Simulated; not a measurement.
## CaSiO3: a ladder of calculations

Cell of run 1: a Materials Project structure (computed, not necessarily an observed phase).

Space group P2_1/c (No. 14); a = 7.0842, b = 7.3254, c = 15.4346 Å, β = 95.46°.

```csv
site,Wyckoff,site symmetry,x,y,z
Ca1,4e,1,0.0292,0.1244,0.2526
Ca5,4e,1,0.2635,0.3785,0.1022
Ca9,4e,1,0.2605,0.8731,0.1000
Si13,4e,1,0.5569,0.1236,0.1985
Si17,4e,1,0.7691,0.4076,0.0925
Si21,4e,1,0.7693,0.8414,0.0923
O25,4e,1,0.5929,0.9446,0.1358
O29,4e,1,0.5939,0.3032,0.1358
O33,4e,1,0.7270,0.6242,0.1097
O37,4e,1,0.3305,0.1250,0.2014
O39,4e,1,0.7006,0.1235,0.2855
O41,4e,1,0.7628,0.3720,0.9902
O45,4e,1,0.7660,0.8775,0.9906
O49,4e,1,0.9639,0.6128,0.6519
O53,4e,1,0.9649,0.1391,0.6506
```

One atom of each set is listed.

All runs are DFT with the program (plane waves and PAW, scalar-relativistic unless spin–orbit coupling is named, Γ-centred meshes, Fermi–Dirac smearing where given) in this cell.

Run 1: PBE, atoms as given; 420 eV, 3×3×2 k-points, smearing 0.02 eV.
Run 2: r2SCAN, atoms as given; 500 eV, 3×3×2 k-points, smearing 0.02 eV.
Run 3: PBE, gradients read without the response of the cores, atoms as given; 420 eV, 3×3×2 k-points, smearing 0.02 eV.

```
run  Si13 V_zz (η)  O33 V_zz (η)  O41 V_zz (η)
  1   -4.48 (0.57)   8.46 (0.09)   4.33 (0.04)
  2              ?             ?             ?
  3   -4.20 (0.55)   8.73 (0.09)   4.49 (0.04)
```

V_zz in 10²¹ V/m²; 3 of the 15 sets of like atoms are followed.

Q: Estimate the row of run 2.

A: Si13: -4.54 (0.56); O33: 8.37 (0.08); O41: 4.13 (0.09). It lies nearest to run 1, from whose tensors on these sites it differs by 0.31 at most (largest principal value of the difference, on O41). Taken one at a time, the functional (r2SCAN with its higher cutoff) moves the tensors on these sites by up to 0.31 (largest principal value of the change, on O41), the response of the cores by 0.28 (O33).

In runs 1, 3 the atoms aren't at the calculated equilibrium (largest force 0.43, 0.43 eV/Å).

Cost: 3 timed runs behind this (inputs of 60 atoms) needed 3.9 to 8.4 min of wall time each, on one thread of Arm Neoverse V1. Launch command: `dft run input.yaml --threads 1 --pin off --max-ram 3072MiB --backend cpu --events-out ev --progress --plain --runs-dir out`. The hosts were shared with other jobs. The program was a development build.
